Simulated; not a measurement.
Runs of the program on Mo2C. It takes space group P-3m1 (No. 164, trigonal). The conventional cell has a = 3.056 Å, b = 3.056 Å, c = 4.639 Å, α = 90.00°, β = 90.00°, γ = 120.00°. Mo (site symmetry 3m) is surrounded by 3 C at 2.11 Å. C (site symmetry -3m) is surrounded by 6 Mo at 2.11 Å. The cell comes from a database or a generator and needn't be the stable form of this composition.

```tsv
task	level	cell	k mesh	points for each segment of the path	mesh quality	gap on the mesh (eV)	pressure (GPa)	relaxed volume (Å³/atom)	largest force (eV/Å)
single point	PBE0	as given	8 × 8 × 4	-	not flagged	none	-7.2	-	0.51
relaxation of cell and atoms	HSE06	relaxed	6 × 6 × 4	-	coarse	none	0.0	12.25	-
band structure	HSE06	as given	8 × 8 × 4	4	not flagged	none	(a)	-	0.49
relaxation of cell and atoms	PBE0	relaxed	6 × 6 × 4	-	coarse	none	0.0	12.25	-
```

Alike in all rows: potentials or basis built-in PAW; no spin polarisation; cutoff (eV) 420; smearing fermi-dirac 0.05 eV.

Question: Estimate the missing entries.

Answer: (a) -7.1.

Caveats: some runs use coarse meshes; the PAW data sets come from PBE, with cores solved anew for the run's functional, which leaves a small shift of forces and pressure; the thresholds are loose for stress (some runs); the plane-wave basis is chosen anew once the cell has moved, so the energies of steps on either side of that aren't comparable (some runs).

A k mesh can miss the band edges, and the runs leave out spin-orbit coupling on Mo.

A gap of «none» marks a metal or a gap under the smearing width.

Wall times with 3 atoms in the input: PBE0 single point, 34 s; HSE06 band structure, 69 s; PBE0 cell relaxation, 98 s; HSE06 cell relaxation, 2.7 min. They ran on one NVIDIA H100 GPU, with 2 threads of AMD EPYC 7R13 (Zen 3). This isn't a like-for-like benchmark. The hosts were shared with other jobs. The program was a development build.
